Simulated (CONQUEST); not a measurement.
The system is GaN.

```
Ga N
1.0
     3.18693    0.00000    0.00000
     0.00000    3.18693    0.00000
     0.00000    0.00000    4.50700
Ga N
2 2
Direct
  0.00000 0.00000 0.00000
  0.50000 0.50000 0.50000
  0.00000 0.50000 0.75000
  0.50000 0.00000 0.25000
```

The cell is a database's computed one.

```yaml
Program: CONQUEST 1.3
Task: single point
Functional: PBE
Potentials_or_basis: PseudoDojo NC PBE, DZP, grid cutoff 150 Ha
k_mesh: 8 × 8 × 6
Occupations: fermi-dirac, width 0.05 eV
Spin: no spin polarisation
```

On this cell: pressure 8.7 GPa; largest force zero by symmetry; band gap on the k mesh 1.84 eV.

The same run follows on a disturbed copy (atoms moved at random, drawn with an rms of 0.05 Å):

```
CELL_PARAMETERS angstrom
3.18693 0.00000 0.00000
0.00000 3.18693 0.00000
0.00000 0.00000 4.50700
ATOMIC_POSITIONS crystal
Ga 0.49706 0.50406 0.50237
Ga 0.99706 0.00406 0.00237
N 0.00197 0.49715 0.74535
N 0.50197 0.99715 0.24535
```

Task: What changes?

Result: The energy moves by +5.8 meV/atom; pressure 8.8 GPa; largest force 0.553 eV/Å; band gap on the k mesh 1.76 eV.

Forces in eV/Å, atoms in the order of the input:
```
Ga   0.242 -0.265 -0.421
Ga   0.242 -0.265 -0.421
N   -0.232  0.242  0.422
N   -0.232  0.242  0.422
```

The forces don't sum to zero, so they hold noise of the program's grid.

Caveats: the box holds several primitive cells, so bands are folded and the points are those of the box's own zone; the basis of atomic orbitals isn't converged, which shifts pressures, moduli and gaps; the run breaks the cell's symmetry a little (some runs).

Time and hardware: of two timed runs behind this (PBE single point), the shorter took 88 s of wall time and the longer 90 s, on one thread of AMD EPYC 9R45 (Zen 5). Launch command: `Conquest`. The hosts were shared with other jobs.
